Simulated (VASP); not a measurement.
Set up this calculation in VASP 6.6.1, as an ASE script.

| Property | Result |
| --- | --- |
| Task | single point |
| Functional | RPBE |
| Potentials or basis | VASP PAW PBE potentials, release 64 (Hf, S) |
| Cutoff | 500 eV |
| k mesh | 8 × 8 × 5 |
| Occupations | gaussian, width 0.05 eV |
| Spin | no spin polarisation |
| Further INCAR settings | ALGO = Normal; EDIFF = 1.00e-06; NBANDS = 15 |

The structure of HfS2 lies in POSCAR:

```
HfS2
1.0
    3.6396641800      0.0000000000      0.0000000000
   -1.8198320900      3.1520416411      0.0000000000
    0.0000000000      0.0000000000      6.0555624700
Hf S
1 2
Direct
    0.0000000000      0.0000000000      0.0000000000
    0.3333333333      0.6666666667      0.2360479500
    0.6666666667      0.3333333333      0.7639520500
```

The cell is a database's computed one.

These files were run (other wordings do the same):

run.py

```python
from ase.calculators.vasp import Vasp
from ase.dft.bandgap import bandgap
from ase.io import read

atoms = read('POSCAR')
calc = Vasp(
    directory='calc',
    xc='rpbe',
    pp='PBE',
    setups='minimal',
    prec='Accurate',
    encut=500,
    ediff=1e-06,
    ismear=0,
    sigma=0.05,
    lreal=False,
    lasph=True,
    nelm=100,
    algo='Normal',
    isif=2,
    lwave=False,
    lcharg=False,
    kpts=[8, 8, 5],
    gamma=True,
    nbands=15,
)
atoms.calc = calc

print('energy (eV):', atoms.get_potential_energy())
print('free energy (eV):', atoms.get_potential_energy(force_consistent=True))
print('forces (eV/A):')
print(atoms.get_forces())
print('stress (eV/A^3, Voigt):', atoms.get_stress())
print('Fermi level (eV):', calc.get_fermi_level())
gap, top, bottom = bandgap(calc)
print('band gap (eV):', gap, 'from (spin, k, band)', top, 'to', bottom)
```

Potentials or basis: VASP PAW PBE potentials, release 64 (Hf, S).

Command:

```console
$ python run.py
```

Results of the run:

```json
{"Pressure": "3.1 GPa", "Largest force": "0.211 eV/Å", "Band gap on the k mesh": "1.26 eV, indirect (least direct gap 1.97 eV)"}
```

Caveat: the PAW data sets were made with another functional, which shifts forces and pressure a little; spin-orbit coupling is left out, which moves the levels of the heavy elements; an odd mesh through Γ misses points on the zone boundary, where band edges often lie; this functional lacks dispersion, which binds the layers, so the pressure and a relaxed spacing across them are unreliable.

Run time: 40 s on 1 thread of Intel(R) Xeon(R) Platinum 8259CL CPU @ 2.50GHz (Skylake/Cascade Lake) (shared host), peak memory 0.2 GiB.
